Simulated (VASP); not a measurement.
# Response to an epitaxial strain: compounds in the zincblende structure

PBE, relaxations at fixed in-plane lattice, VASP 6.6.1. Cutoff, mesh and other numerical settings are chosen for each system.

| System | k mesh | d ln c / d ln a, c relaxed at each in-plane lattice | Biaxial modulus (GPa) |
|---|---|---|---|
| AlN | 7 × 7 × 7 | ? | ? |
| GaN | 7 × 7 × 7 | -1.03 | 249 |
| SiC | 7 × 7 × 7 | -0.66 | 427 |
| BP | 7 × 7 × 7 | -0.43 | 382 |
| AlP | 6 × 6 × 6 | -0.97 | 127 |
| BeS | 6 × 6 × 6 | -0.77 | 171 |

What does the same calculation give for AlN?

## Answer

d ln c / d ln a, c relaxed at each in-plane lattice: -1.06; Biaxial modulus (GPa): 275.

## Input for BeS

INCAR.step1:
```
ALGO = Normal
EDIFF = 1E-8
EDIFFG = -0.002
ENCUT = 450
IBRION = 2
ISIF = 3
ISMEAR = 0
KPAR = 4
LASPH = T
LCHARG = F
LREAL = F
LWAVE = F
NELM = 100
NSW = 60
POTIM = 0.5
PREC = Accurate
SIGMA = 0.05
```

INCAR.step2, as INCAR.step1 but for:
```
- EDIFFG = -0.002
+ EDIFFG = -5E-4
+ LATTICE_CONSTRAINTS = .FALSE. .FALSE. .TRUE.
```

KPOINTS:
```
Automatic mesh
0
Gamma
  6 6 6
  0 0 0
```

POSCAR.step1:
```
BeS
1.0
    4.8500000000      0.0000000000      0.0000000000
    0.0000000000      4.8500000000      0.0000000000
    0.0000000000      0.0000000000      4.8500000000
S Be
4 4
Direct
    0.2500000000      0.2500000000      0.2500000000
    0.2500000000      0.7500000000      0.7500000000
    0.7500000000      0.2500000000      0.7500000000
    0.7500000000      0.7500000000      0.2500000000
    0.0000000000      0.0000000000      0.0000000000
    0.0000000000      0.5000000000      0.5000000000
    0.5000000000      0.0000000000      0.5000000000
    0.5000000000      0.5000000000      0.0000000000
```

POSCAR.step2:
```
BeS
1.0
    4.8759355716      0.0000000000      0.0000000000
    0.0000000000      4.8759355716      0.0000000000
    0.0000000000      0.0000000000      4.8759355716
S Be
4 4
Direct
    0.2500000000      0.2500000000      0.2500000000
    0.2500000000      0.7500000000      0.7500000000
    0.7500000000      0.2500000000      0.7500000000
    0.7500000000      0.7500000000      0.2500000000
    0.0000000000      0.0000000000      0.0000000000
    0.0000000000      0.5000000000      0.5000000000
    0.5000000000      0.0000000000      0.5000000000
    0.5000000000      0.5000000000      0.0000000000
```

POSCAR.step4:
```
BeS
1.0
    4.8515558938      0.0000000000      0.0000000000
    0.0000000000      4.8515558938      0.0000000000
    0.0000000000      0.0000000000      4.8759355716
S Be
4 4
Direct
    0.2500000000      0.2500000000      0.2500000000
    0.2500000000      0.7500000000      0.7500000000
    0.7500000000      0.2500000000      0.7500000000
    0.7500000000      0.7500000000      0.2500000000
    0.0000000000      0.0000000000      0.0000000000
    0.0000000000      0.5000000000      0.5000000000
    0.5000000000      0.0000000000      0.5000000000
    0.5000000000      0.5000000000      0.0000000000
```

POSCAR.step6:
```
BeS
1.0
    4.8637457327      0.0000000000      0.0000000000
    0.0000000000      4.8637457327      0.0000000000
    0.0000000000      0.0000000000      4.8759355716
S Be
4 4
Direct
    0.2500000000      0.2500000000      0.2500000000
    0.2500000000      0.7500000000      0.7500000000
    0.7500000000      0.2500000000      0.7500000000
    0.7500000000      0.7500000000      0.2500000000
    0.0000000000      0.0000000000      0.0000000000
    0.0000000000      0.5000000000      0.5000000000
    0.5000000000      0.0000000000      0.5000000000
    0.5000000000      0.5000000000      0.0000000000
```

POSCAR.step8:
```
BeS
1.0
    4.8881254106      0.0000000000      0.0000000000
    0.0000000000      4.8881254106      0.0000000000
    0.0000000000      0.0000000000      4.8759355716
S Be
4 4
Direct
    0.2500000000      0.2500000000      0.2500000000
    0.2500000000      0.7500000000      0.7500000000
    0.7500000000      0.2500000000      0.7500000000
    0.7500000000      0.7500000000      0.2500000000
    0.0000000000      0.0000000000      0.0000000000
    0.0000000000      0.5000000000      0.5000000000
    0.5000000000      0.0000000000      0.5000000000
    0.5000000000      0.5000000000      0.0000000000
```

POSCAR.step10:
```
BeS
1.0
    4.9003152495      0.0000000000      0.0000000000
    0.0000000000      4.9003152495      0.0000000000
    0.0000000000      0.0000000000      4.8759355716
S Be
4 4
Direct
    0.2500000000      0.2500000000      0.2500000000
    0.2500000000      0.7500000000      0.7500000000
    0.7500000000      0.2500000000      0.7500000000
    0.7500000000      0.7500000000      0.2500000000
    0.0000000000      0.0000000000      0.0000000000
    0.0000000000      0.5000000000      0.5000000000
    0.5000000000      0.0000000000      0.5000000000
    0.5000000000      0.5000000000      0.0000000000
```

Commands (each step's output is kept before the next begins):
```
cat potpaw_PBE.64/S/POTCAR potpaw_PBE.64/Be/POTCAR > POTCAR
cp INCAR.step1 INCAR
cp POSCAR.step1 POSCAR
mpirun -np 4 vasp_std > vasp.out
# POSCAR: the relaxed cell with a and b scaled by 1
cp INCAR.step2 INCAR
cp POSCAR.step2 POSCAR
mpirun -np 4 vasp_std > vasp.out
cp CONTCAR POSCAR
mpirun -np 4 vasp_std > vasp.out
# POSCAR: the relaxed cell with a and b scaled by 0.995
cp POSCAR.step4 POSCAR
mpirun -np 4 vasp_std > vasp.out
cp CONTCAR POSCAR
mpirun -np 4 vasp_std > vasp.out
# POSCAR: the relaxed cell with a and b scaled by 0.9975
cp POSCAR.step6 POSCAR
mpirun -np 4 vasp_std > vasp.out
cp CONTCAR POSCAR
mpirun -np 4 vasp_std > vasp.out
# POSCAR: the relaxed cell with a and b scaled by 1.0025
cp POSCAR.step8 POSCAR
mpirun -np 4 vasp_std > vasp.out
cp CONTCAR POSCAR
mpirun -np 4 vasp_std > vasp.out
# POSCAR: the relaxed cell with a and b scaled by 1.005
cp POSCAR.step10 POSCAR
mpirun -np 4 vasp_std > vasp.out
cp CONTCAR POSCAR
mpirun -np 4 vasp_std > vasp.out
```

Run times: 6 timed runs behind this needed 2.8 to 15 min of wall time each (median 5.8 min), on 4 MPI ranks of various AMD EPYC and Intel Xeon processors. The hosts were shared with other jobs.
